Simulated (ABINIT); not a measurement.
Write the native input for ABINIT 10.8.3 (patched build) that does the following.

| Item | Value |
| --- | --- |
| Task | single point |
| Functional | PBE |
| Potentials or basis | JTH PAW PBE v2.0 |
| Cutoff | 626 eV |
| k mesh | 6 × 6 × 9 |
| Occupations | fermi-dirac, width 0.05 eV |
| Spin | no spin polarisation |
| Fine-grid cutoff | 1224.51 eV |
| Exchange and correlation inside the PAW spheres | full angular mesh (pawxcdev 0, this build's default; the released program takes 1) |

The structure of TaO2 lies in POSCAR:

```
TaO2
1.0
    5.0071460000      0.0000000000      0.0000000000
    0.0000000000      5.0071460000      0.0000000000
    0.0000000000      0.0000000000      2.8761010000
Ta O
2 4
Direct
    0.5000000000      0.5000000000      0.0000000000  Ta
    0.0000000000      0.0000000000      0.5000000000  Ta
    0.7852760000      0.7852760000      0.0000000000  O
    0.2147240000      0.2147240000      0.0000000000  O
    0.2852760000      0.7147240000      0.5000000000  O
    0.7147240000      0.2852760000      0.5000000000  O
```

The cell comes from a database or a generator and needn't be the stable form of this composition.

The input as run:

run.abi

```
# Pseudopotentials
pp_dirpath "./"
pseudos "Ta.GGA_PBE-JTH.xml, O.GGA_PBE-JTH.xml"

# Structure
structure "poscar:POSCAR"
natom 6

# Plane-wave basis
ecut 23.0
pawecutdg 45.0

# k points
kptopt 1
ngkpt 6 6 9
nshiftk 1
shiftk 0.0 0.0 0.0

# Exchange and correlation
ixc 11

# Bands and occupations
nband 30
occopt 3
tsmear 0.05 eV

# SCF cycle
nstep 100
tolvrs 1.0e-9

# Output
iomode 3
prtwf 0
prtden 0
prteig 0
prtebands 0
enunit 1
```

Potentials or basis: JTH PAW PBE v2.0.

The run is started by

```console
$ abinit run.abi > log 2>&1
```

It gave:

```
Pressure               : -1.7 GPa
Largest force          : 0.274 eV/Å
Band gap on the k mesh : none (metal or under the smearing width)
```

Caveat: the atomic spheres overlap.

Run time: 7.8 min on 1 thread of Arm Neoverse N1, on a shared host, peak memory 0.22 GiB.
